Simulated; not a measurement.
# SiC (Moissanite 3C) (F-43m) in the unnamed code: notebook

The runs below take SiC (Moissanite 3C) through band structure, single point, equation of state, with HSE06.

All numbers are computed with the unnamed code; they aren't measurements. Logs are shortened: lines on timing, memory, paths and dates and some standing lists are left out, and cuts for length are marked.

**Measured values to compare with.**

From “Insight into the structural, elastic and electronic properties of a new orthorhombic 6O-SiC polytype”, 2020, pmc:7200658, for a bulk crystal of SiC: band gap 2.4 eV (indirect).

How close the calculation comes is told below.

## 1. The crystal as given

It takes space group F-43m (No. 216, cubic). Conventional cell: a = 4.358 Å, b = 4.358 Å, c = 4.358 Å, α = 90.00°, β = 90.00°, γ = 90.00°. Si (site symmetry -43m) is surrounded by 4 C at 1.89 Å. Around C (site symmetry -43m) lie 4 Si at 1.89 Å.

## 2. Band structure, HSE06

Contents of input.yaml:

```yaml
crystal:
  lattice:
    - [0.0, 2.179, 2.179]
    - [2.179, 0.0, 2.179]
    - [2.179, 2.179, 0.0]
  atoms:
    - { symbol: Si, position: [0.0, 0.0, 0.0] }
    - { symbol: C, position: [0.75, 0.75, 0.75] }
hamiltonian:
  xc: hse06
  pseudopotentials: { kind: paw }
kpoints:
  mp_grid: { grid: [6, 6, 6] }
  band_path:
    path:
      - [[0.0, 0.0, 0.0], [0.5, 0.0, 0.5], [0.5, 0.25, 0.75], [0.375, 0.375, 0.75], [0.0, 0.0, 0.0], [0.5, 0.5, 0.5], [0.625, 0.25, 0.625], [0.5, 0.25, 0.75], [0.5, 0.5, 0.5], [0.375, 0.375, 0.75]]
      - [[0.625, 0.25, 0.625], [0.5, 0.0, 0.5]]
    npoints: 4
scf:
  occupations: { method: fermi_dirac, width: 0.05 }
  n_extra_bands: 6
output:
  forces: true
  stress: true
  eigenvalues: true
  fatbands: false
```

Potentials or basis: unnamed-code PAW.

The run is started by

```bash
> dft run input.yaml --threads 2 --pin off --max-ram 5632MiB --backend cpu --events-out ev --progress --plain --runs-dir out
```

Log:

```text
Warning: output.stress: scf.convergence.dr2_threshold = 1e-7 eV (the SCF's general default) is looser than the 2e-10 eV advised for a printed stress (1e-10 eV for each atom of the cell: 2). What an SCF threshold leaves in a stress goes as its square root, and in the free energy as the threshold itself, and one threshold admits the most on a small cell: of the crystals measured, under no hybrid functional and no lock of the moments, on runs that ended without the residual-converged pass, on stresses that held no estimate of that error, the worst erred by over 100 MPa in a component at 1e-7 eV an atom and by under 5 at 1e-10. Set scf.convergence.dr2_threshold to 2e-10 eV or tighter. The threshold is an SCF's pass mark: one that does not reach it within its budget of iterations ends unconverged, or closes short of it on a stop that the run arms, and scf.convergence.dr2_threshold's page says what that costs each kind of run
Warning: output.stress: scf.exx.energy_threshold = 1e-6 eV is looser than the 2e-8 eV advised for a stress under a hybrid functional (1e-8 eV for each atom of the cell: 2). Every SCF of the exchange loop can meet its threshold on dr2 while the loop round them stops early: no threshold on dr2 bounds what that leaves in the stress. Set scf.exx.energy_threshold to 2e-8 eV or tighter. The threshold is the loop's pass mark: a loop that does not reach it within its budget of cycles ends unconverged, and scf.exx.energy_threshold's page has the law
Warning: RAYON_NUM_THREADS=2 ignored (pool sized by the plan → 2); use --threads N
scf.n_extra_bands = 6 over 4 filled bands (N_el = 8.0): the run solves 10 bands
Engine: dft, aarch64-unknown-linux-gnu
Pseudopotentials: kind: paw
Pseudopotential: Si, paw, valence charge 4, recommended cutoff 420 eV (normal), Si.paw
Pseudopotential: C, paw, valence charge 4, recommended cutoff 420 eV (normal), C.paw
Functional definition: HSE06
  parameter a = 0.25
  parameter omega = 0.11/bohr
  exchange = pbe_x - a*pbe_x_sr(omega) + a*exact_x_sr(omega)
  correlation = pbe_c
Crystal: 2 atoms, lattice volume = 20.692 Å³
Basis set: ecut = 420 eV, 411 PW (Γ), exchange–correlation on 48×48×48 points (8 copies of the dense FFT grid, shifted against one another)
Bands: 10, of which v1, the nominal top of the filled ones, is band 4 counted from 1 (3 counted from 0)
Symmetry: 24 space group operations
Space group: F-43m (ITA 216), of the structure as read, at distance tolerance 2.7e-5 Å
k-points: 16 of 216 (time reversal used)
Non-local potential: Si, projectors of the file, l = 0: 2, l = 1: 2, l = 2: 2
Non-local potential: C, projectors of the file, l = 0: 2, l = 1: 2, l = 2: 1
PAW form: soft (Blöchl's): semilocal exchange-correlation on the pseudo side does not see the compensation charge
PAW frozen core: Si, regenerated for the run's functional, and the local potential with it (the file was generated under x = pbe(κ = 0.804, μ = 0.2195149727645171), c = pbe(β = 0.06672455060314922))
PAW frozen core: C, regenerated for the run's functional, and the local potential with it (the file was generated under x = pbe(κ = 0.804, μ = 0.2195149727645171), c = pbe(β = 0.06672455060314922))
PAW one-centre angular grid: Si, 110 points (default); XC on 64 Gauss nodes
PAW one-centre angular grid: C, 110 points (default); XC on 64 Gauss nodes
Initial density: superposition of atomic densities (neutral atoms: chi_scale 0, normalization atom), corrected by the library's trained network
Initial wavefunctions: pseudopotential atomic-orbital guess
Functional: x = pbe(κ = 0.804, μ = 0.2195149727645171), c = pbe(β = 0.06672455060314922), warm-up for x = pbe(κ = 0.804, μ = 0.2195149727645171) + 0.25 (exact − pbe) at short range (hse, ω = 0.20786987370883472 Å⁻¹), c = pbe(β = 0.06672455060314922); HSE06 as pw.x's `hse` composes it (authors' and Libxc's form: `xc: wpbeh`)
SCF iter   1: F=—  HF=-887.142384 eV  |F-HF|=—  |Δ(HF+E_count)|=         —  Δρ=1.49e-3  dr2=3.45e-4  ethr=1.77e-3  ⟨swp⟩=6.9  Hψ=778  notcnv=0
preconditioner: auto → none  [insulator: Δε(μ)=1.335 eV  Ē_g=16.261 eV  σ=0.050 eV  W_gap=1.00  n_scr=0 (ndim 8)  ℏωp=23.1 eV  f_vac=0.000  D(μ)=0.00/eV (n_scr^D=0)]
[... 17 lines left out ...]
hybrid outer 1: dexx = +2.366e-3 eV, tail = 4.91e-6 eV
Exchange kernel: α = 0.2500, screened, ω = 0.2079 Å⁻¹, Wigner–Seitz truncation, v(0) = 1040.6778 eV·Å³, q-mesh 6×6×6, nearest image of the exchange supercell L = 18.49 Å, pair-density grid 12×12×12, without the augmentation charges, whose exchange is taken in its separable form by FFT convolution over the k-point mesh (sized by the pseudopotential files, 18×18×18 at the most), smooth part of the exact exchange by density-matrix convolution
Frozen-core exchange: fock
SCF iter   1: F=—  HF=-887.782846 eV  |F-HF|=—  |Δ(HF+E_count)|=         —  Δρ=3.45e-5  dr2=2.15e-7  ethr=3.07e-7  ⟨swp⟩=4.8  Hψ=481  notcnv=0
preconditioner: auto → none  [insulator: Δε(μ)=2.228 eV  Ē_g=18.322 eV  σ=0.050 eV  W_gap=1.00  n_scr=0 (ndim 8)  ℏωp=23.1 eV  f_vac=0.000  D(μ)=0.00/eV (n_scr^D=0)]
SCF iter   2: F=—  HF=-887.782845 eV  |F-HF|=—  |Δ(HF+E_count)|=   5.53e-8  Δρ=8.88e-6  dr2=1.34e-8  ethr=2.63e-9  ⟨swp⟩=2.2  Hψ=230  notcnv=0
SCF iter   3: F=-887.782845 eV  HF=-887.782845 eV  |F-HF|=6.68e-11  |Δ(HF+E_count)|=  6.09e-11  Δρ=2.28e-6  dr2=5.04e-9  ethr=1.06e-10  ⟨swp⟩=2.9  Hψ=264  notcnv=0
SCF 3 converged in 3 iterations: F = -887.782845 eV  dr2 = 5.04e-9
  Residual-converged pass: ⟨swp⟩=3.0  Hψ=259  notcnv=0  max |occ|·‖R‖ = 2.3e-6 eV (tolerance 2.4e-6 eV)  dr2=5.06e-9  dr2_onsite=2.00e-11  max |Δocc| = 2.7e-20
hybrid outer 2: dexx = +2.908e-8 eV, tail = 1.06e-8 eV, Δε = 1.25e-3 eV (about 8.81e-5 eV left of the loop's levels)
NSCF: frozen V_eff on 42 k-points
hybrid SCF converged: 2 outer / 8 inner (+2 warm-up), last move |dexx| = 2.91e-8 eV, tail = 1.06e-8 eV
Stability not checked: this state was not tested for a lower state beside it, because the functional holds exact exchange (a hybrid, or Hartree-Fock), whose exchange loop this test does not read (fock_operator; see scf.lower_state_search)
Free energy (F): -887.782845 eV
Frozen-core exchange: fock
Harris-Foulkes:  -887.782845 eV  (|F-HF|=6.68e-11)
Internal energy: -887.782845 eV  (E = F + TS)
E sigma→0 (E₀):  -887.782845 eV
Fermi energy:    9.989639 eV
--- Per-component energies (eV) ---
  E_band       = 19.166654
  E_kinetic    = 135.744388
  E_local      = -103.342713  (includes V_loc(G=0)·N_el)
  E_nonlocal   = 50.554370
  E_hartree    = 32.166693
  E_xc         = -85.719368
  E_vxc        = -88.349358  (∫ρ·V_xc dr)
  E_exx        = -15.203169  (= α·E_x^exact, valence–valence)
  E_paw        = -617.122943  (= ΣΔE_a)
  E_vpaw       = -9.367138  (= ΣTr[D̂ρ^β])
  E_aug_tail   = 0.000011  (compensation charges beyond the density's cutoff)
  E_ewald      = -284.783780
  E_core_change = -0.076335  (= ΣΔE_core)
  E_smearing   = -0.000000  (= −TS)
  E_closure    = -0.000000  (closes the sum)
  Σ components = -887.782845   (vs F -887.782845, Δ=0.00e0)
--- Forces (eV/Å), atoms counted from 1 ---
  atom   1  Si    -0.00000000     0.00000000     0.00000000
  atom   2  C      0.00000000    -0.00000000     0.00000000
  max |Σ_I F_I| component: 2.22e-16 eV/Å
--- Stress (GPa, compression-positive) ---
       -1.385101       0.000000      -0.000000
       -0.000000      -1.385101       0.000000
       -0.000000       0.000000      -1.385101
  P = ⅓ Tr σ = -1.3851 GPa (-13.851 kbar)
--- Band table (eV; the first three rows and the last of 16) ---
  k-point 0: bands = ["-8.0985", "8.8756", "8.8756", "8.8756", "16.3924", "17.4725", "17.4725", "17.4725", "24.9068", "24.9068"]
  k-point 1: bands = ["-7.5128", "6.2972", "8.5185", "8.5185", "16.4668", "18.0370", "18.0370", "18.6508", "23.2755", "23.2755"]
  k-point 2: bands = ["-5.8576", "2.1046", "7.9531", "7.9531", "15.7685", "17.8106", "17.8106", "20.3215", "24.7170", "24.7170"]
  k-point 15: bands = ["-2.5145", "0.9101", "3.9633", "4.1522", "13.8929", "17.1988", "21.2780", "22.7231", "24.9565", "28.3750"]
```

Run time: 57 s. Hardware: 2 threads of Arm Neoverse V1, shared host; peak memory 0.58 GiB.

Results:

- Free energy: -887.7828 eV
- Pressure: -1.4 GPa
- Band gap on the k mesh: 2.23 eV, indirect (least direct gap 5.72 eV)
- Band gap along the path: 2.23 eV, indirect (least direct gap 5.72 eV)

Levels at the corners of the path, in eV from the valence-band top:
```csv
point,band 1,band 2,band 3,band 4,band 5,band 6,band 7,band 8,band 9
Γ,-16.97,0.00,0.00,0.00,7.52,8.60,8.60,8.60,16.03
X,-11.57,-8.53,-3.49,-3.49,2.23,5.37,15.92,15.92,16.73
W,-11.33,-7.67,-5.44,-5.05,6.33,10.90,11.03,11.04,16.14
K,-11.57,-7.95,-6.02,-2.84,4.09,9.07,13.51,14.18,14.77
Γ,-16.97,0.00,0.00,0.00,7.52,8.60,8.60,8.60,16.03
L,-13.13,-9.34,-1.15,-1.15,6.63,8.48,8.48,11.53,17.88
U,-11.57,-7.95,-6.02,-2.84,4.09,9.07,13.51,14.18,14.77
W,-11.33,-7.67,-5.44,-5.05,6.33,10.90,11.03,11.04,16.14
L,-13.13,-9.34,-1.15,-1.15,6.63,8.48,8.48,11.53,17.88
K,-11.57,-7.95,-6.02,-2.84,4.09,9.07,13.51,14.18,14.77
U,-11.57,-7.95,-6.02,-2.84,4.09,9.07,13.51,14.18,14.77
X,-11.57,-8.53,-3.49,-3.49,2.23,5.37,15.92,15.92,16.73
```

Caveat: the PAW data sets come from PBE, with cores solved anew for the run's functional, which leaves a small shift of forces and pressure; the thresholds are loose for stress.

[end of part 1 of 2]
